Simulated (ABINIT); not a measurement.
# Nb (Im-3m) in ABINIT: notebook, part 2 of 2

ABINIT 10.8.3 (patched build). The steps go on from the part before.

### 5 Band structure, PBE, spin-orbit coupling, no magnetisation

Input file run.abi:

```
ndtset 2

pp_dirpath "./"
pseudos "Nb.GGA_PBE-JTH.xml"

acell 5.4462775076 5.4462775076 5.4462775076
rprim
    -0.5773502692     0.5773502692     0.5773502692
     0.5773502692    -0.5773502692     0.5773502692
     0.5773502692     0.5773502692    -0.5773502692
ntypat 1
znucl 41
natom 1
typat 1
xred
     0.0000000000     0.0000000000     0.0000000000

ecut 16.0
pawecutdg 32.0
pawxcdev 0

ixc 11

occopt 3
tsmear 0.05 eV

nspinor 2
nspden 1
pawspnorb 1

nstep 100

iomode 3
prtwf 0
prteig 0
prtebands 0
prtden1 1

kptopt1 4
ngkpt1 11 11 11
nshiftk1 1
shiftk1 0.0 0.0 0.0
nband1 22
tolvrs1 1.0e-9

iscf2 -2
getden2 1
nband2 34
nbdbuf2 8
tolwfr2 1.0e-11
kptopt2 -5
ndivsm2 5
prteig2 1
kptbounds2
     0.0000000000     0.0000000000     0.0000000000
     0.5000000000    -0.5000000000     0.5000000000
     0.0000000000     0.0000000000     0.5000000000
     0.0000000000     0.0000000000     0.0000000000
     0.2500000000     0.2500000000     0.2500000000
     0.5000000000    -0.5000000000     0.5000000000
```

Potentials or basis: JTH PAW PBE v2.0.

Command:

```sh
> abinit run.abi > log 2>&1
```

run.abo:

```text
.Version 10.8.3 of ABINIT
 DATASET    1 : space group I4 3 2 (#211); Bravais cI (body-center cubic)
================================================================================
 Values of the parameters that define the memory need for DATASET  1.
     intxc =       0    ionmov =       0      iscf =      17    lmnmax =      18
     lnmax =       6     mgfft =      20  mpssoang =       3    mqgrid =    3001
     natom =       1  nloc_mem =       2    nspden =       1   nspinor =       2
    nsppol =       1      nsym =      24    n1xccc =       1    ntypat =       1
    occopt =       3   xclevel =       2
       mpw =         392          nfft =        8000          nkpt =          66
 PAW method is used; the additional fine FFT grid is defined by:
   mgfftf=        30    nfftf =     27000
================================================================================
================================================================================

 DATASET    2 : space group I4 3 2 (#211); Bravais cI (body-center cubic)
================================================================================
 Values of the parameters that define the memory need for DATASET  2.
     intxc =       0    ionmov =       0      iscf =      -2    lmnmax =      18
     lnmax =       6     mgfft =      20  mpssoang =       3    mqgrid =    3001
     natom =       1  nloc_mem =       2    nspden =       1   nspinor =       2
    nsppol =       1      nsym =      24    n1xccc =       1    ntypat =       1
[... 706 lines left out ...]
   1.04365    1.04365    1.27888    1.27888    1.43165    1.43165    1.48252    1.48252
   1.49928    1.49928
 kpt#   3, nband= 34, wtk=  1.00000, kpt=  0.1429 -0.1429  0.1429 (reduced coord)
  -1.49716   -1.49716   -0.65428   -0.65428   -0.57893   -0.57893   -0.57477   -0.57477
   0.33801    0.33801    0.51002    0.51002    0.51296    0.51296    0.53845    0.53845
   0.54597    0.54597    0.64310    0.64310    1.08229    1.08229    1.11086    1.11086
   1.11157    1.11157    1.13253    1.13253    1.41429    1.41429    1.43198    1.43198
[... 149 lines left out ...]
   1.19302    1.19302    1.19417    1.19417    1.27683    1.27683    1.40400    1.40400
   1.53964    1.53965
 kpt#  29, nband= 34, wtk=  1.00000, kpt=  0.4583 -0.3750  0.4583 (reduced coord)
  -1.48667   -1.48667   -0.67496   -0.67496   -0.60269   -0.60269   -0.59957   -0.59957
   0.37744    0.37744    0.37769    0.37769    0.62805    0.62805    0.68174    0.68174
   0.68335    0.68335    0.83850    0.83850    0.85279    0.85279    0.86437    0.86437
   1.20867    1.20867    1.22408    1.22408    1.22444    1.22444    1.32257    1.32257
   1.65217    1.65224
 kpt#  30, nband= 34, wtk=  1.00000, kpt=  0.5000 -0.5000  0.5000 (reduced coord)
  -1.48609   -1.48609   -0.67584   -0.67584   -0.60221   -0.60221   -0.60221   -0.60221
   0.36701    0.36701    0.36701    0.36701    0.69724    0.69724    0.69724    0.69724
   0.70324    0.70324    0.81063    0.81063    0.83249    0.83249    0.83249    0.83249
   1.16606    1.16606    1.24100    1.24100    1.24100    1.24100    1.30007    1.30007
   1.72113    1.73271

== END DATASET(S) ==============================================================
================================================================================

 -outvars: echo values of variables after computation  --------
            acell      5.4462775076E+00  5.4462775076E+00  5.4462775076E+00 Bohr
           etotal1    -5.7534067441E+01
            fcart1    -0.0000000000E+00 -0.0000000000E+00 -0.0000000000E+00
            rprim     -5.7735026920E-01  5.7735026920E-01  5.7735026920E-01
                       5.7735026920E-01 -5.7735026920E-01  5.7735026920E-01
                       5.7735026920E-01  5.7735026920E-01 -5.7735026920E-01
           strten1     8.4698609373E-05  8.4698609373E-05  8.4698609373E-05
                       0.0000000000E+00  0.0000000000E+00  0.0000000000E+00
 Calculation completed.
```

Results:

| Item | Value |
| --- | --- |
| Free energy | -1565.5817 eV |
| Pressure | -2.5 GPa |
| Band gap on the k mesh | none (metal or under the smearing width) |
| Valence electrons inside the program's atomic spheres | Nb 10.13 (radii [1.1753] Å) |

Levels at the corners of the path, in eV from the Fermi level:
```
point  band 8  band 9  band 10  band 11  band 12  band 13  band 14  band 15  band 16  band 17
    Γ  -29.02   -5.83    -5.83     0.37     0.37     0.37     0.37     0.48     0.48     3.24
    H  -29.93   -3.56    -3.56    -3.56    -3.56     5.43     5.43     5.43     5.43     5.59
    N  -29.19   -3.59    -3.59    -1.56    -1.56     2.21     2.21     3.26     3.26     3.92
    Γ  -29.02   -5.83    -5.83     0.37     0.37     0.37     0.37     0.48     0.48     3.24
    P  -29.70   -1.14    -1.14    -1.00    -1.00    -1.00    -1.00     4.05     4.05     4.05
    H  -29.93   -3.56    -3.56    -3.56    -3.56     5.43     5.43     5.43     5.43     5.59
```

### 6 Overview

| level | spin | cutoff (eV) | fine-grid cutoff | gap on the mesh (eV) | pressure (GPa) |
| --- | --- | --- | --- | --- | --- |
| PW91 | off | 517 | 1034.03 eV | none | -2.5 |
| WC | off | 517 | 1034.03 eV | none | -7.2 |
| PBE | off | 435 | 870.764 eV | none | -2.5 |
| PBE | SOC, no magnetisation | 435 | 870.764 eV | none | -2.5 |

Alike in all rows: task band structure; potentials or basis JTH PAW PBE v2.0; cell as given; k mesh 11 × 11 × 11; smearing fermi-dirac 0.05 eV.

Every run on the cell as given and a fine mesh finds a metal. The pressure there spans -7.2 GPa (WC) to -2.5 GPa (PW91); a positive pressure means that this level wants a larger cell, a negative one a smaller.

Caveats: the PAW data sets were made with another functional, which shifts forces and pressure a little (some runs).

Total energies depend on the potentials used, so only differences within one code and one set of settings carry meaning.
